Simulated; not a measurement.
# TiSi: an axial (c/a) deformation path

An exercise on one series of results from a longer session: the logs are not shown, and one member is left open.

Method: DFT PBEsol, scalar-relativistic, plane waves, PAW.

## The structure to begin with

Symmetry: Amm2, No. 38, orthorhombic system. The conventional cell has a = 3.799 Å, b = 3.613 Å, c = 4.279 Å, α = 90.00°, β = 90.00°, γ = 90.00°. Ti (site symmetry mm2) is surrounded by 8 Si at 2.62 to 2.90 Å and 4 Ti at 2.80 Å. Si (site symmetry mm2) has 8 Ti at 2.62 to 2.90 Å as nearest neighbours.

Structure file:

```cif
data_structure
_symmetry_space_group_name_H-M 'Amm2'
_symmetry_Int_Tables_number 38
_cell_length_a 3.7989
_cell_length_b 3.6134
_cell_length_c 4.2790
_cell_angle_alpha 90.000
_cell_angle_beta 90.000
_cell_angle_gamma 90.000
_cell_volume 58.74
loop_
_atom_site_label
_atom_site_type_symbol
_atom_site_symmetry_multiplicity
_atom_site_Wyckoff_symbol
_atom_site_fract_x
_atom_site_fract_y
_atom_site_fract_z
_atom_site_occupancy
Ti1 Ti 2 a 0.00000 0.50000 0.54484 1
Si1 Si 2 b 0.50000 0.50000 0.05666 1
```

It goes back to an entry of the Materials Project, which need not be the stable form.

No relaxation comes first: the listed cell is the starting point.

Set-up of the first run:

input.yaml reads:

```yaml
crystal:
  lattice:
    - [3.798949, 0.0, 0.0]
    - [0.0, 1.806697, 2.139481]
    - [0.0, -1.806697, 2.139481]
  atoms:
    - { symbol: Ti, position: [0.0, 0.044836, 0.044836] }
    - { symbol: Si, position: [0.5, 0.556664, 0.556664] }
basis:
  ecutwfc: 420
kpoints:
  mp_grid: { grid: [14, 20, 20] }
hamiltonian:
  xc: pbesol
scf:
  occupations: { method: gaussian, width: 0.15 }
output:
  forces: true
  stress: true
  eigenvalues: true
```

The run is started by

```
$ dft run input.yaml --threads 1 --pin off --max-ram 2560MiB --backend cpu --events-out ev --progress --plain --runs-dir out
```

Among the steps run: Zero of the scan; At ρ = 0.850; At ρ = 1.200; At ρ = 0.920; Point ρ = 1.100; Point ρ = 0.960; ρ = 1.050; Point ρ = 0.800; At ρ = 1.300.

One table of the session follows, with a row left open; its other results are not shown here.

It belongs to the step «The scan collected». 

```
    ρ  ΔE (meV/atom)  pressure (GPa)
0.800           47.1            -6.6
0.850           30.6            -6.4
0.920              ?               ?
0.960            0.4            -5.4
1.000            0.0            -4.4
1.050           10.8            -2.8
1.100           33.9            -0.9
1.200          117.7             4.0
1.300          255.4            10.0
```

Estimate the missing values for ρ = 0.920.

Worked estimate for «ΔE (meV/atom)». A straight line through the neighbours (0.850, 30.6) and (0.960, 0.4) gives 30.6 + (0.4 − 30.6) × (0.920 − 0.850) / (0.960 − 0.850) = 11.4; a parabola fitted to 4 rows on both sides gives 9.5.

**Answer.** ΔE (meV/atom): 8.1; pressure (GPa): -6.0. In «ΔE (meV/atom)» the line misses by +3.3 and the parabola by +1.4.

Run times: 8 of the runs behind this (PBEsol single point; inputs of 2 atoms) needed 27 to 44 s of wall time each (median 29 s), on one thread of AMD EPYC 7R43 (Zen 3). The hosts were shared, and the program was a development build.
